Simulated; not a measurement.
## SrC2: enthalpy against pressure

SrC2, I4/mmm, a = 4.101 Å, c = 6.806 Å. The structure is a COD entry; whether it is the stable form wasn't checked. The program: r2SCAN, PAW, 500 eV, Γ-centred 10×10×10 mesh on 3 atoms, Gaussian smearing 0.02 eV; no spin polarisation. Cell and atoms are relaxed at each pressure, and no other structure is tried, so the rows at high pressure may lie past a change of phase. y is the enthalpy over the state at zero pressure; there V0 = 19.075 Å³/atom. The pressures are the targets, met within 0.02 GPa.

| P (GPa) | y (eV/atom) |
| --- | --- |
| -1.0 | -0.1203 |
| 0.0 | 0.0000 |
| 1.0 | 0.1179 |
| 4.0 | 0.4597 |
| 12.0 | 1.3056 |
| 25.0 | 2.5467 |
| 50.0 | ? |
| 90.0 | 7.5948 |

Fit y = c1 P + c2 P² + c3 P³ to the other rows, say what c1 and c2 mean, and predict the missing value.

Least squares on the rows shown. y = 0.11678 P − 0.00068898 P² + 3.6561×10⁻⁶ P³. Since dH/dP = V, c1 is V0: 0.11678 eV/GPa × 160.2 = 18.708 Å³ against 19.075; c2 = −V0/(2B0) gives B0 = 85 GPa, where a Birch–Murnaghan fit to the volumes of the same runs (not shown) gives 52 GPa: a cubic over this range folds the higher terms into c2. Above P = −c2/(3 c3) = 63 GPa the cubic's slope, the volume, would rise with pressure, so the form fails there. At P = 50.0 the fit asked for gives 4.5736 eV/atom. The run gave 4.6582 eV/atom, so the fit is 0.0846 eV/atom too low, 1.1 % of the span of the series, against an rms of 0.0023 eV/atom on the fitted rows. With a term in P⁴ added, a fit to the same known rows predicts 4.7694 eV/atom, which misses by about as much or more on the other side: the known rows don't fix the higher terms.

Where the gap has closed, the smearing of 0.02 eV or less is narrow for a metal on this mesh. The mesh isn't the same in all rows (10×10×10, 14×14×14).

Run times: 14 of the runs behind this (inputs of 3 atoms) took 11 to 79 s of wall time each (median 38 s), on one thread of Intel Xeon Platinum 8488C (Sapphire Rapids), where recorded. Of these: r2SCAN cell relaxation, 42 s. Some hosts were shared with other jobs. The program was a development build.
